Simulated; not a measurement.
Runs of the program on Ge2Mo. It takes space group I4/mmm (No. 139, tetragonal). The conventional cell has a = 3.320 Å, b = 3.320 Å, c = 8.186 Å, α = 90.00°, β = 90.00°, γ = 90.00°. Mo (site symmetry 4/mmm) is surrounded by 10 Ge at 2.70 to 2.77 Å. Ge (site symmetry 4mm) is surrounded by 5 Ge at 2.65 to 2.76 Å and 5 Mo at 2.70 to 2.77 Å. The cell comes from a database or a generator and needn't be the stable form of this composition.

```tsv
potentials or basis	cutoff (eV)	basis error allowed	pressure (GPa)	largest force (eV/Å)
all-electron LAPW, non-relativistic	238	0.002 eV/atom	-0.8	(a)
all-electron LAPW, scalar-relativistic	239	0.002 eV/atom	-2.3	0.06
all-electron LAPW, inner shells corrected to Dirac's equation	239	0.002 eV/atom	-2.2	0.06
all-electron PAW datasets made for the crystal	280	-	-2.3	0.06
```

Alike in all rows: task band structure; level PBEsol; no spin polarisation; cell as given; k mesh 11 × 11 × 11; smearing fermi-dirac 0.05 eV.

Problem. Estimate the missing entries.

Solution. (a) 0.09.

Caveats: relativity is left out, which matters for the heavier elements (some runs).

The runs don't all hold the same shells in valence.

Cost: 4 timed runs behind this (PBEsol band structure; inputs of 3 atoms) took 16 to 32 s of wall time each, on 2 threads of Arm Neoverse V2. Launch command: `dft run input.yaml --threads 2 --pin off --max-ram 8192MiB --backend cpu --events-out ev --progress --plain --runs-dir out`. The hosts were shared with other jobs. The program was a development build.
